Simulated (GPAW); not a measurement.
# ZrS (Fm-3m) in GPAW: a series of runs

The runs below take ZrS through band structure, with RPBE, revPBE.

Everything below comes from runs of GPAW 26.7.0. Logs are shortened: lines on timing, memory, paths and dates and some standing lists are left out, and cuts for length are marked. The log counts tension as positive stress, the text compression.

## (1) The structure

It takes space group Fm-3m (No. 225, cubic). The conventional cell has a = 5.250 Å, b = 5.250 Å, c = 5.250 Å, α = 90.00°, β = 90.00°, γ = 90.00°. Zr (site symmetry m-3m) has 6 S at 2.62 Å as nearest neighbours. Around S (site symmetry m-3m) lie 6 Zr at 2.62 Å.

## (2) Band structure, RPBE

run.py reads:

```python
from ase import Atoms
from ase.dft.bandgap import bandgap
from ase.io import write
from ase.units import GPa
from gpaw import GPAW, PW

atoms = Atoms(['Zr', 'S'],
              cell=[[0.0, 2.625, 2.625],
                    [2.625, 0.0, 2.625],
                    [2.625, 2.625, 0.0]],
              scaled_positions=[[0.0, 0.0, 0.0],
                                [0.5, 0.5, 0.5]],
              pbc=True)

calc = GPAW(mode=PW(600),
            xc='RPBE',
            kpts={'size': (9, 9, 9), 'gamma': True},
            occupations={'name': 'fermi-dirac', 'width': 0.05},
            nbands=19,
            convergence={'density': 1e-05, 'energy': 1e-05},
            maxiter=150,
            txt='gpaw.txt')
atoms.calc = calc
energy = atoms.get_potential_energy()
forces = atoms.get_forces()
stress = atoms.get_stress()
calc.write('gs.gpw')
write('result.traj', atoms)
print(f'Energy: {energy:.6f} eV')
print('Forces (eV/A):')
print(forces.round(4))
print('Stress (GPa):', (stress / GPa).round(3))
print('Fermi level:', round(calc.get_fermi_level(), 4), 'eV')
print(f'Gap: {bandgap(calc)[0]:.4f} eV, direct: {bandgap(calc, direct=True)[0]:.4f} eV')

path = atoms.cell.bandpath('GXWKGLUWLK,UX', npoints=100, eps=1e-4)
bs_calc = calc.fixed_density(kpts=path, symmetry='off', nbands=29,
                             convergence={'bands': 'CBM+6.0', 'eigenstates': 1e-6}, txt='bands.txt')
bs = bs_calc.band_structure()
bs.write('bs.json')
print(f'Gap on the path: {bandgap(bs_calc)[0]:.4f} eV')
```

Potentials or basis: the program's PAW data sets (release 1.2.1) made for this functional, pw.

Launch:

```sh
$ OMP_NUM_THREADS=1 python run.py
```

gpaw.txt:

```text
__  _  _
 | _ |_)|_||  |
 |__||  | ||/\| - 26.7.0

Input parameters:
  mode=PW(ecut=600.0),
  convergence={'density': 1e-05, 'energy': 1e-05},
  kpts=MonkhorstPack(size=(9, 9, 9), gamma=True),
  maxiter=150,
  nbands=19,
  occupations=Occupations(name='fermi-dirac', width=0.05),
  xc=XC(name='RPBE')

Diagonalizing LCAO Hamiltonian
Converting LCAO to pw mode

               S

       Zr

Atoms  # Å, Bohr magnetons
|   | symbol |        x |        y |        z |    initial magnetic moments |
|---|--------|----------|----------|----------|-----------------------------|
| 0 |     Zr | 0.000000 | 0.000000 | 0.000000 | ( 0.0000,  0.0000,  0.0000) |
| 1 |      S | 2.625000 | 2.625000 | 2.625000 | ( 0.0000,  0.0000,  0.0000) |

Unit cell  # Å
| periodic |        x |        y |        z |  lengths |    angles |
|----------|----------|----------|----------|----------|-----------|
|      yes | 0.000000 | 2.625000 | 2.625000 | 3.712311 | 60.000000 |
|      yes | 2.625000 | 0.000000 | 2.625000 | 3.712311 | 60.000000 |
|      yes | 2.625000 | 2.625000 | 0.000000 | 3.712311 | 60.000000 |

Number of symmetries: 48
Symmetry operations  # r_c * U_cc + t_c -> r_c
|    | kind |            matrix            |
|----|------|------------------------------|
|  0 |  σ   |  1, 0, 0,  1, 0,-1,  1,-1, 0 |
|  1 |  C2  |  1, 0, 0,  1,-1, 0,  1, 0,-1 |
|  2 |  E   |  1, 0, 0,  0, 1, 0,  0, 0, 1 |
|  3 |  σ   |  1, 0, 0,  0, 0, 1,  0, 1, 0 |
|  4 |  C4  |  1, 0,-1,  1, 0, 0,  1,-1, 0 |
|  5 |  S6  |  1, 0,-1,  1,-1, 0,  1, 0, 0 |
|  6 |  σ   |  1, 0,-1,  0, 1,-1,  0, 0,-1 |
|  7 |  C3  |  1, 0,-1,  0, 0,-1,  0, 1,-1 |
|  8 |  S6  |  1,-1, 0,  1, 0, 0,  1, 0,-1 |
|  9 |  C4  |  1,-1, 0,  1, 0,-1,  1, 0, 0 |
| 10 |  C3  |  1,-1, 0,  0,-1, 1,  0,-1, 0 |
| 11 |  σ   |  1,-1, 0,  0,-1, 0,  0,-1, 1 |
| 12 |  σ   |  0, 1, 0,  1, 0, 0,  0, 0, 1 |
| 13 |  C4  |  0, 1, 0,  0, 1,-1, -1, 1, 0 |
| 14 |  C3  |  0, 1, 0,  0, 0, 1,  1, 0, 0 |
| 15 |  S6  |  0, 1, 0, -1, 1, 0,  0, 1,-1 |
| 16 |  C2  |  0, 1,-1,  1, 0,-1,  0, 0,-1 |
| 17 |  σ   |  0, 1,-1,  0, 1, 0, -1, 1, 0 |
| 18 |  S4  |  0, 1,-1,  0, 0,-1,  1, 0,-1 |
| 19 |  C4  |  0, 1,-1, -1, 1, 0,  0, 1, 0 |
| 20 |  C3  |  0, 0, 1,  1, 0, 0,  0, 1, 0 |
| 21 |  σ   |  0, 0, 1,  0, 1, 0,  1, 0, 0 |
| 22 |  S6  |  0, 0, 1,  0,-1, 1, -1, 0, 1 |
| 23 |  C4  |  0, 0, 1, -1, 0, 1,  0,-1, 1 |
| 24 |  S4  |  0, 0,-1,  1, 0,-1,  0, 1,-1 |
| 25 |  C3  |  0, 0,-1,  0, 1,-1,  1, 0,-1 |
| 26 |  C2  |  0, 0,-1,  0,-1, 0, -1, 0, 0 |
| 27 |  S6  |  0, 0,-1, -1, 0, 0,  0,-1, 0 |
| 28 |  S4  |  0,-1, 1,  1,-1, 0,  0,-1, 0 |
| 29 |  C4  |  0,-1, 1,  0, 0, 1, -1, 0, 1 |
| 30 |  C2  |  0,-1, 1,  0,-1, 0,  1,-1, 0 |
| 31 |  σ   |  0,-1, 1, -1, 0, 1,  0, 0, 1 |
| 32 |  C3  |  0,-1, 0,  1,-1, 0,  0,-1, 1 |
| 33 |  S6  |  0,-1, 0,  0, 0,-1, -1, 0, 0 |
| 34 |  S4  |  0,-1, 0,  0,-1, 1,  1,-1, 0 |
| 35 |  C2  |  0,-1, 0, -1, 0, 0,  0, 0,-1 |
| 36 |  C2  | -1, 1, 0,  0, 1, 0,  0, 1,-1 |
| 37 |  S6  | -1, 1, 0,  0, 1,-1,  0, 1, 0 |
| 38 |  S4  | -1, 1, 0, -1, 0, 1, -1, 0, 0 |
| 39 |  C3  | -1, 1, 0, -1, 0, 0, -1, 0, 1 |
| 40 |  S6  | -1, 0, 1,  0, 0, 1,  0,-1, 1 |
| 41 |  C2  | -1, 0, 1,  0,-1, 1,  0, 0, 1 |
| 42 |  C3  | -1, 0, 1, -1, 1, 0, -1, 0, 0 |
| 43 |  S4  | -1, 0, 1, -1, 0, 0, -1, 1, 0 |
| 44 |  C2  | -1, 0, 0,  0, 0,-1,  0,-1, 0 |
| 45 |  i   | -1, 0, 0,  0,-1, 0,  0, 0,-1 |
| 46 |  σ   | -1, 0, 0, -1, 1, 0, -1, 0, 1 |
| 47 |  C2  | -1, 0, 0, -1, 0, 1, -1, 1, 0 |

BZ-sampling:
  Number of BZ points: 729
  Number of IBZ points: 35

  Monkhorst-Pack size: [9, 9, 9]
  Monkhorst-Pack shift: [0, 0, 0]

K-points  # in reciprocal-cell coordinates
|     |                                coordinates |     weight |
|-----|--------------------------------------------|------------|
|   0 | (  0.00000000,   0.00000000,   0.00000000) | 0.00137174 |
|   1 | (  0.11111111,   0.11111111,   0.00000000) | 0.00823045 |
|   2 | (  0.11111111,   0.11111111,   0.11111111) | 0.01097394 |
|   3 | (  0.22222222,   0.11111111,   0.11111111) | 0.01646091 |
|   4 | (  0.22222222,   0.22222222,   0.00000000) | 0.00823045 |
|   5 | (  0.22222222,   0.22222222,   0.11111111) | 0.03292181 |
|   6 | (  0.22222222,   0.22222222,   0.22222222) | 0.01097394 |
|   7 | (  0.33333333,   0.22222222,   0.11111111) | 0.03292181 |
|   8 | (  0.33333333,   0.22222222,   0.22222222) | 0.03292181 |
|   9 | (  0.33333333,   0.33333333,  -0.33333333) | 0.01646091 |
| ... |                                            |            |
|  34 | (  0.44444444,   0.44444444,   0.44444444) | 0.01097394 |

Plane wave coefficients: 1243
Cutoff: 600.0 eV

Spin-components: 1 (collinear spins)
Bands:           19
Projectors:      11
Spin-degeneracy: 2
Datatype:        complex128

Parallelization:
  kpt:    1
  domain: 1
  band:   1

Density:
  Valence electrons: 18.0
  Components: 1
  Grid points: [21 21 21]
  Charge: 0.0  # |e|

Potential:
  Grid points: [21 21 21]

species:
  Zr:
    name:    Zirconium
    Z:       40.0
    valence: 12
    core:    28
    charge:  0.0  # [|e|]
    compensation charges:
      type: gauss
      rc: 0.40  # [Å]
      lmax: 2
    cutoffs:
      filter: 2.39  # [Å]
      core: 1.59  # [Å]
    projectors
    | kind |    occ | energy [eV] | rcut [Å] |
    |------|--------|-------------|----------|
    |   4s |  2.000 |     -54.482 |    1.323 |
    |   5s |  2.000 |      -4.384 |    1.323 |
    |   4p |  6.000 |     -32.476 |    1.334 |
    |   5p |  0.000 |      -1.468 |    1.334 |
    |   4d |  2.000 |      -3.570 |    1.244 |
    |    d |        |      23.642 |    1.244 |

    Using partial waves for Zr as LCAO basis

  S:
    name:    Sulfur
    Z:       16.0
    valence: 6
    core:    10
    charge:  0.0  # [|e|]
    compensation charges:
      type: gauss
      rc: 0.24  # [Å]
      lmax: 2
    cutoffs:
      filter: 1.77  # [Å]
      core: 1.66  # [Å]
    projectors
    | kind |    occ | energy [eV] | rcut [Å] |
    |------|--------|-------------|----------|
    |   3s |  2.000 |     -17.247 |    0.974 |
    |   3p |  4.000 |      -6.991 |    0.979 |
    |    s |        |       9.964 |    0.974 |
    |    p |        |      20.220 |    0.979 |
    |    d |        |       0.000 |    0.900 |

    Using partial waves for S as LCAO basis

Reference energy: -108762.196817  # eV

eigensolver:
  PPCG
  Converge bands: occupied
  niter=2

density mixing:
  MSR1-Mixer
  Pratt-step length: 0.05
  Maximum mixing coefficient: 0.75
  Old densities: 10
  SVD Regularization: 0.005
  Good broyden scale: 1.0
  Trust region scale: 1.0
  Backstep threshold: 4.0
  History deletion threshold: 6.0
  Fourier metric: weight=20.0, sigma=0.015

occupation numbers:
  Fermi-Dirac:
    width: 0.0500  # eV

poisson solver:
  ecut: 4800.0  # eV

xc functional:
  name: RPBE with 2 nearest neighbor stencil

convergence criteria:
- Maximum integral of absolute [dens]ity change: 1e-05 electrons / valence electron
- Maximum [total energy] change in last 3 cyles: 1e-05 eV / valence electron
- Maximum integral of absolute [eigenst]ate change: 4e-08 eV^2 / valence electron
maximum number of iterations: 150

SCF iterations
|iter     | |      energy | eigst |  dens |
|---------|-|-------------|-------|-------|
|iter:   1| |  -13.554838 | +0.34 |       |
|iter:   2| |  -13.537005 | -1.73 | -1.35 |
|iter:   3| |  -13.445039 | -1.85 | -1.39 |
|iter:   4| |  -13.449941 | -3.16 | -1.90 |
|iter:   5| |  -13.452073 | -3.59 | -2.19 |
|iter:   6| |  -13.452091 | -5.32 | -3.26 |
|iter:   7| |  -13.452092c| -6.64 | -4.04 |
|iter:   8| |  -13.452092c| -7.20 | -4.43 |
|iter:   9| |  -13.452092c| -8.91c| -5.63c|

Converged in 9 steps
Energy contributions relative to reference atoms: (reference = -108762.196817)

Energy contributions:
  Kinetic:           8.953878
  Coulomb:          -8.925263
  Zero:              0.384390
  External:          0.000000
  Xc:              -13.859126
  Entropy:          -0.011942
  Spinorbit:         0.000000
  ----------------------------
  Free energy:     -13.458063
  Extrapolated:    -13.452092

dipole moment: (-19.130820, -19.130820, -19.130820)  # |e|*Ang

Fermi level: 11.305
Eigenvalues  # (at kpt = [0.000, 0.000, 0.000])
| band index |      eig [eV] | occ [0-2] |
|------------|---------------|-----------|
|          0 |       -38.706 |     2.000 |
|        ... |               |           |
|          5 |         7.772 |     2.000 |
|          6 |         7.772 |     2.000 |
|          7 |         7.772 |     2.000 |
|          8 |        10.015 |     2.000 |
|          9 |        10.015 |     2.000 |
|         10 |        10.015 |     2.000 |
|         11 |        10.690 |     2.000 |
|         12 |        10.690 |     2.000 |
|         13 |        13.249 |     0.000 |
|         14 |        18.576 |     0.000 |
|         15 |        23.390 |     0.000 |
|         16 |        23.390 |     0.000 |
|         17 |        23.390 |     0.000 |
|         18 |        27.733 |     0.000 |

No gap
No difference between direct/indirect transitions

Forces  # eV/Ang
|       x |       y |       z |
|---------|---------|---------|
| 0.00000 | 0.00000 | 0.00000 |  # Zr   0
| 0.00000 | 0.00000 | 0.00000 |  # S    1

Stress tensor  # eV/Ang^3
|         x |         y |         z |
|-----------|-----------|-----------|
| -0.002035 |  0.000000 | -0.000000 |
|  0.000000 | -0.002035 |  0.000000 |
| -0.000000 |  0.000000 | -0.002035 |

# Writing to gs.gpw (mode='')
```

It took 44 s on 1 thread of Arm Neoverse V2, shared host; peak memory 0.26 GiB.

What came out:

```
Free energy             : -13.4581 eV
Pressure                : 0.3 GPa
Band gap along the path : none (metal or under the smearing width)
```

Levels at the corners of the path, in eV from the Fermi level:
```tsv
point	band 6	band 7	band 8	band 9	band 10	band 11	band 12	band 13
Γ	-3.53	-3.53	-3.53	-1.29	-1.29	-1.29	-0.62	-0.62
X	-6.25	-4.47	-4.47	-3.36	0.56	2.38	2.38	2.87
W	-6.08	-5.90	-5.90	0.07	0.07	1.84	2.38	2.39
K	-6.28	-6.12	-5.27	-1.41	1.80	2.00	2.48	2.55
Γ	-3.53	-3.53	-3.53	-1.29	-1.29	-1.29	-0.62	-0.62
L	-7.97	-5.93	-5.93	1.50	1.50	1.81	1.96	5.61
U	-6.28	-6.12	-5.27	-1.41	1.80	2.00	2.48	2.55
W	-6.08	-5.90	-5.90	0.07	0.07	1.84	2.38	2.39
L	-7.97	-5.93	-5.93	1.50	1.50	1.81	1.96	5.61
K	-6.28	-6.12	-5.27	-1.41	1.80	2.00	2.48	2.55
U	-6.28	-6.12	-5.27	-1.41	1.80	2.00	2.48	2.55
X	-6.25	-4.47	-4.47	-3.36	0.56	2.38	2.38	2.87
```

## (3) Band structure, revPBE

run.py, as its differences from that of step 2:

```diff
@@ -3,4 +3,5 @@
 from ase.io import write
-from ase.units import GPa
+from ase.units import Bohr, GPa
 from gpaw import GPAW, PW
+from gpaw.elf import elf_from_dft_calculation
 
@@ -15,3 +16,3 @@
 calc = GPAW(mode=PW(600),
-            xc='RPBE',
+            xc='revPBE',
             kpts={'size': (9, 9, 9), 'gamma': True},
@@ -35,3 +36,8 @@
 
-path = atoms.cell.bandpath('GXWKGLUWLK,UX', npoints=100, eps=1e-4)
+# fields on the real-space grid
+write('density.cube', atoms, data=calc.get_pseudo_density() * Bohr**3)
+write('potential.cube', atoms, data=calc.get_electrostatic_potential())
+write('elf.cube', atoms, data=elf_from_dft_calculation(calc).data)
+
+path = atoms.cell.bandpath('GXWKGLUWLK,UX', npoints=60, eps=1e-4)
 bs_calc = calc.fixed_density(kpts=path, symmetry='off', nbands=29,
```

Potentials or basis: the program's PAW data sets (release 1.2.1) made for this functional, pw.

Launch:

```sh
$ OMP_NUM_THREADS=1 python run.py
```

It took 32 s on 1 thread of Arm Neoverse V2, shared host; peak memory 0.22 GiB.

The run converged. Its results:

```
Free energy             : -13.5971 eV
Pressure                : -0.4 GPa
Band gap along the path : none (metal or under the smearing width)
```

Levels at the corners of the path, in eV from the Fermi level:
```
point  band 6  band 7  band 8  band 9  band 10  band 11  band 12  band 13
    Γ   -3.52   -3.52   -3.52   -1.29    -1.29    -1.29    -0.62    -0.62
    X   -6.24   -4.46   -4.46   -3.36     0.56     2.38     2.38     2.87
    W   -6.08   -5.89   -5.89    0.07     0.07     1.84     2.38     2.40
    K   -6.27   -6.11   -5.26   -1.41     1.80     2.00     2.47     2.56
    Γ   -3.52   -3.52   -3.52   -1.29    -1.29    -1.29    -0.62    -0.62
    L   -7.97   -5.93   -5.93    1.50     1.50     1.81     1.96     5.61
    U   -6.27   -6.11   -5.26   -1.41     1.80     2.00     2.47     2.56
    W   -6.08   -5.89   -5.89    0.07     0.07     1.84     2.38     2.40
    L   -7.97   -5.93   -5.93    1.50     1.50     1.81     1.96     5.61
    K   -6.27   -6.11   -5.26   -1.41     1.80     2.00     2.47     2.56
    U   -6.27   -6.11   -5.26   -1.41     1.80     2.00     2.47     2.56
    X   -6.24   -4.46   -4.46   -3.36     0.56     2.38     2.38     2.87
```
